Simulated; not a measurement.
**Two runs on LiPd**

The cell is COD entry 1540314, as deposited and not checked against the literature; nothing was relaxed. The listed cell was then made from it by scaling, straining or moving an atom.

First run: DFT, LDA, all-electron LAPW, scalar-relativistic.

Command: `dft run input.yaml --threads 1 --pin off --max-ram 2048MiB --backend cpu --events-out ev --progress --plain --runs-dir out` The run took 37 s on 1 thread of Arm Neoverse V2 (shared host), peak memory 0.45 GiB.

```yaml
crystal:
  lattice:
    - [2.7296025447, 0.0, 0.0]
    - [-1.3648012723, 2.363905146, 0.0]
    - [0.0, 0.0, 4.0929255586]
  atoms:
    - { symbol: Li, position: [0.6666666667, 0.3333333333, 0.0] }
    - { symbol: Pd, position: [0.0, 0.0, 0.5] }
kpoints:
  mp_grid: { grid: [14, 14, 8] }
scf:
  occupations: { method: fermi_dirac, width: 0.05 }
hamiltonian:
  xc: lda
  pseudopotentials: { kind: all_electron, lapw: { basis_error: 0.00025 } }
output:
  forces: true
  stress: true
  eigenvalues: true
```

Result: converged; pressure -2.01 GPa; 8 SCF iterations.

Spin polarisation is left out, and whether a magnetic state lies lower isn't shown here.

A second input differs as follows:

```diff
@@ -10,5 +10,6 @@
   mp_grid: { grid: [14, 14, 8] }
 scf:
-  occupations: { method: fermi_dirac, width: 0.05 }
+  occupations: { method: methfessel_paxton, width: 5.0 }
+  max_iter: 75
 hamiltonian:
   xc: lda
```

Q: What is wrong with it, and what does the program do?

A: The fault is a smearing of electronvolts. The run converged; energy at zero smearing +314.1 meV/atom from the first run; pressure 2.24 GPa; 8 SCF iterations. Such numbers aren't properties of the crystal. The log ends:
```
  atom   2  Pd     0.00000000    -0.00000000     0.00000000
  max |Σ_I F_I| component: 1.16e-18 eV/Å
--- Stress (GPa, compression-positive) ---
       -0.340802      -0.000000       0.000000
       -0.000000      -0.340802       0.000000
        0.000000       0.000000       7.390755
  P = ⅓ Tr σ = 2.2364 GPa (22.364 kbar)
--- Band table (eV; the first three rows and the last of 120) ---
  k-point 0: bands = ["-312.2445", "-312.2339", "-312.2339", "-312.2296", "-312.2296", "-71.6006", "-37.3705", "-37.2061", "-37.2061", "-31.0246", "6.6816", "8.6917", "9.8117", "9.8117", "11.4260", "11.4260", "14.1654", "20.9888", "29.9356", "29.9356", "30.2583", "33.6832", "33.6832", "36.2489", "37.2355", "37.2355", "37.3669", "38.0370", "43.4712", "44.2799", "44.4213"]
  k-point 1: bands = ["-312.2445", "-312.2339", "-312.2339", "-312.2296", "-312.2296", "-71.6006", "-37.3711", "-37.2061", "-37.2061", "-31.0238", "6.7172", "8.7812", "9.8136", "9.8136", "11.4187", "11.4187", "13.7231", "21.6159", "29.9493", "29.9493", "30.1828", "33.7047", "33.7047", "34.7058", "37.6381", "37.6381", "38.3854", "38.4328", "41.6540", "42.8724", "42.8724"]
  k-point 2: bands = ["-312.2445", "-312.2339", "-312.2339", "-312.2296", "-312.2296", "-71.6006", "-37.3725", "-37.2061", "-37.2061", "-31.0219", "6.7984", "9.0657", "9.8183", "9.8183", "11.4011", "11.4011", "12.7390", "23.1484", "29.9426", "29.9426", "29.9857", "32.7462", "34.0009", "34.0009", "37.3724", "38.5822", "38.5822", "39.5299", "40.4786", "40.4786", "42.5140"]
  k-point 119: bands = ["-312.2445", "-312.2339", "-312.2339", "-312.2296", "-312.2296", "-71.5549", "-37.4718", "-37.4201", "-37.3209", "-30.9680", "9.0931", "9.2857", "9.6346", "10.0116", "10.8888", "16.0760", "18.5649", "18.9943", "19.9448", "21.3375", "25.2179", "30.8992", "34.1575", "34.8808", "36.8717", "37.2292", "39.5146", "40.1598", "43.0850", "44.2886", "47.1540"]
```
